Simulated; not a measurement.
CuO (Tenorite):

```
Cu O
1.0
     2.34185   -1.71130    0.00000
     2.34185    1.71130    0.00000
    -0.85003    0.00000    5.05787
Cu O
2 2
Cartesian
  0.7459 -0.8557 2.5289
  1.1709 0.8557 0.0000
  1.7043 0.2793 3.7934
  2.1293 -0.2793 1.2645
```

* Program: an electronic-structure code
* Task: relaxation of cell and atoms
* Functional: r2SCAN
* Potentials or basis: built-in PAW
* Cutoff: 500 eV (not typed: the program's choice for these potentials)
* k mesh: 10 × 10 × 5
* Occupations: fermi-dirac, width 0.05 eV
* Spin: no spin polarisation
* Hubbard terms: Cu d U = 6 eV

At the start: volume 10.13 Å³/atom.

Task: Where does the relaxation end?

Result: It ends after 18 steps and the volume is 10.93 Å³/atom (+7.8 %); space group C2/c (No. 15, to 0.05 Å).

The path:
| step | energy change (eV) | largest force (eV/Å) | volume (Å³) |
| --- | --- | --- | --- |
| 1 | 0.0000 | 0.1397 | 40.54 |
| 2 | -0.0067 | 0.1248 | 40.94 |
| 3 | -0.0174 | 0.0032 | 41.79 |
| 4 | -0.0211 | 0.0164 | 42.20 |
| 5 | -0.0259 | 0.0285 | 42.67 |
| 6 | -0.0273 | 0.0018 | 42.90 |
| 7 | -0.0273 | 0.0002 | 43.02 |
| 8 | -0.0273 | 0.0002 | 43.05 |
| 9 | -0.0273 | 0.0000 | 43.07 |
| 10 | -0.0323 | 0.0000 | 43.07 |
| 11 | -0.0332 | 0.0051 | 43.36 |
| 12 | -0.0339 | 0.0133 | 43.70 |
| 13 | -0.0341 | 0.0009 | 43.64 |
| 14 | -0.0342 | 0.0001 | 43.64 |
| 15 | -0.0351 | 0.0002 | 43.64 |
| 16 | -0.0351 | 0.0027 | 43.72 |
| 17 | -0.0352 | 0.0003 | 43.70 |
| 18 | -0.0352 | 0.0003 | 43.70 |

Final structure:
```
Cu O
1.0
     2.06269   -2.05157    0.13371
     2.06269    2.05157    0.13371
    -0.45993    0.00000    5.13375
Cu O
2 2
Direct
  0.50000 0.00000 0.50000
  0.00000 0.50000 0.00000
  0.49255 0.50745 0.75000
  0.50745 0.49255 0.25000
```

Caveat: the plane-wave basis is chosen anew once the cell has moved, so the energies of steps on either side of that aren't comparable; the run has no spin polarisation; U without spin polarisation on a metal has little footing; the PAW data sets come from PBE, with cores solved anew for the run's functional, which leaves a small shift of forces and pressure.

The r2SCAN+U cell relaxation behind this (4 atoms in its input) took 4.6 min on 2 threads of Arm Neoverse V2, with a peak memory of 0.69 GiB. Command: `dft run input.yaml --threads 2 --pin off --max-ram 5632MiB --backend cpu --events-out ev --progress --plain --runs-dir out`. The host was shared, so the time is rough. The program was a development build.
